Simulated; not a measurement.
**What strain does to ZnCdS2 (P3m1)**

ZnCdS2 (P3m1) from a database structure, relaxed with r2SCAN in a PAW code. The symmetry is P3m1 (No. 156, trigonal); a = 3.965 Å, c = 6.577 Å in the conventional setting, 22.38 Å³ an atom. Zn is surrounded by 4 S at 2.33–2.40 Å; Cd is surrounded by 4 S at 2.50–2.53 Å; S is surrounded by 3 Zn at 2.40 Å and 1 Cd at 2.53 Å; S is surrounded by 1 Zn at 2.33 Å and 3 Cd at 2.50 Å.

The axes x, y and z are those of this cell:
```
Zn Cd S
1.0
     3.96492    0.00000    0.00000
    -1.98246    3.43372    0.00000
     0.00000    0.00000    6.57685
Zn Cd S
1 1 2
Cartesian
  0.0000 0.0000 6.5765
  0.0000 2.2891 3.3323
  0.0000 2.2891 5.8658
  0.0000 0.0000 2.3249
```

Unstrained: PBE gives a direct gap of 1.393 eV at Γ. r2SCAN gives a direct gap of 1.884 eV at Γ. The HSE06 gap is direct at Γ: 2.489 eV. Meshes: PBE 12×12×4, r2SCAN 12×12×4, HSE06 6×6×4. Strains are changes of length per length. After each strain the atoms were relaxed again with r2SCAN within the symmetry that the strain leaves, so tilts or polar shifts that break it weren't tested; points keep the names that they have in the unstrained zone. (Simulation; spin polarisation is off.)

Changes of the least gap in eV (an overlap counts as a negative gap):
```
                                                       strain  volume change (%)  space group     PBE  r2SCAN   HSE06  energy rise, r2SCAN (meV/atom)
                           biaxial -2.16 % in x and y, z held               -4.3         P3m1  +0.043  +0.044  +0.046                             9.8
epitaxial +4.86 % in the xy plane, free normal strain -3.51 %               +6.1         P3m1  -0.043  -0.061  -0.064                            34.5
                            isotropic +2.22 % on every length               +6.8         P3m1  -0.175  -0.184  -0.195                            19.4
                            isotropic +1.53 % on every length               +4.7         P3m1  -0.121  -0.128  -0.135                             9.4
```

Biaxial -2.16 % in x and y, z held. HSE06: the gap goes from 2.489 to 2.535 eV (+0.046 eV); with r2SCAN the top three valence levels at Γ, grouped 2+1 from the top over 249 meV, become 2+1 over 379 meV. Stress change with r2SCAN, compression positive: xx +3.44, yy +3.44, zz +2.24 GPa.

Epitaxial +4.86 % in the xy plane, free normal strain -3.51 %. PBE: the gap goes from 1.393 to 1.350 eV (-0.043 eV); least and direct gap lie within 0.04 eV, so its kind isn't settled. HSE06: the gap goes from 2.489 to 2.425 eV (-0.064 eV); with r2SCAN the top three valence levels at Γ, grouped 2+1 from the top over 249 meV, become 1+2 over 34 meV. Stress change with r2SCAN, compression positive: xx -4.74, yy -4.74, zz +0.02 GPa.

Isotropic +2.22 % on every length. HSE06: the gap goes from 2.489 to 2.294 eV (-0.195 eV); with r2SCAN the top three valence levels at Γ, grouped 2+1 from the top over 249 meV, become 2+1 over 212 meV. Stress change with r2SCAN, compression positive: xx -3.64, yy -3.64, zz -4.16 GPa. For HSE06, dE_g/d ln V = -3.0 eV over this step.

Isotropic +1.53 % on every length. HSE06: the gap goes from 2.489 to 2.354 eV (-0.135 eV); with r2SCAN the top three valence levels at Γ, grouped 2+1 from the top over 249 meV, become 2+1 over 224 meV. Stress change with r2SCAN, compression positive: xx -2.63, yy -2.63, zz -3.01 GPa. For HSE06, dE_g/d ln V = -3.0 eV over this step.

Spin-orbit coupling is left out.

The meshes of the hybrids are coarse, so their gaps aren't converged to the digits shown.

The splittings at Γ are without spin-orbit coupling, which regroups them where it is of like size or larger.

Wall times with 4 atoms in the input: PBE single point (5 runs), 4.8 to 5.8 s each; r2SCAN single point (5 runs), 11 to 14 s each; HSE06 single point (5 runs), 87 to 98 s each. They ran on 4 threads of Arm Neoverse V1. Launch command: `dft run input.yaml --threads 4 --pin off --max-ram 4608MiB --backend cpu --events-out ev --progress --plain --runs-dir out`. This isn't a like-for-like benchmark. The hosts were shared with other jobs. The program was a development build.
